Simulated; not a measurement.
Runs of the program on Li2Se. It takes space group Fm-3m (No. 225, cubic). The conventional cell has a = 6.005 Å, b = 6.005 Å, c = 6.005 Å, α = 90.00°, β = 90.00°, γ = 90.00°. Se (site symmetry m-3m) has 8 Li at 2.60 Å as nearest neighbours. Around Li (site symmetry -43m) lie 4 Se at 2.60 Å.

```tsv
level	cutoff (eV)	gap on the mesh (eV)	pressure (GPa)
PBEsol	151	(a)	-1.0
PBE	150	2.98	0.0
LDA	151	2.81	(c)
r2SCAN	150	(b)	-0.3
```

Alike in all rows: task band structure; potentials or basis all-electron LAPW, scalar-relativistic; no spin polarisation; cell as given; k mesh 8 × 8 × 8; smearing fermi-dirac 0.05 eV; basis error allowed 0.002 eV/atom.

**Question.** Fill in the values left out.

**Answer.** (a) 2.84; (b) 3.49; (c) -2.6.

A k mesh can miss the band edges, and the runs leave out spin-orbit coupling on Se.

Cost: 4 timed runs behind this (inputs of 3 atoms) took 2.8 to 3.8 s of wall time each, on 2 threads of Intel Xeon Platinum 8375C (Ice Lake). The hosts were shared with other jobs. The program was a development build.
